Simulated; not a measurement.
Input and command of a plane-wave DFT calculation:

```yaml
crystal:
  lattice:
    - [5.5068011467, 0.0, 0.0]
    - [0.0, -5.5068011467, 0.0]
    - [0.0, 0.0, -5.5068011467]
  atoms:
    - { symbol: Al, position: [-0.0115565477, -0.0115565477, 0.0] }
    - { symbol: Al, position: [0.5, 0.5, 0.0] }
    - { symbol: Al, position: [0.5, 0.0, 0.5] }
    - { symbol: Al, position: [0.0, 0.5, 0.5] }
    - { symbol: P, position: [0.75, 0.75, 0.75] }
    - { symbol: P, position: [0.25, 0.25, 0.75] }
    - { symbol: P, position: [0.25, 0.75, 0.25] }
    - { symbol: P, position: [0.75, 0.25, 0.25] }
basis:
  ecutwfc: 420
kpoints:
  mp_grid: { grid: [6, 6, 6] }
hamiltonian:
  xc: pbe
scf:
  occupations: { method: gaussian, width: 0.05 }
output:
  forces: true
  stress: true
  eigenvalues: true
```

```bash
dft run input.yaml --threads 1 --pin off --max-ram 2560MiB --backend cpu --events-out ev --progress --plain --runs-dir out
```

Processor: Arm Neoverse V2, 1 thread, on a host shared with other jobs.

Q: How long does it run, and how much memory does it take?

A: About 21 s on 1 thread of Arm Neoverse V2, on a shared host, peak memory 0.47 GiB. It solves 24 bands at 68 k points (the mesh reduced by the symmetry that the task leaves, which can be less than the crystal's) with about 3239 plane waves, in 6 SCF iterations.
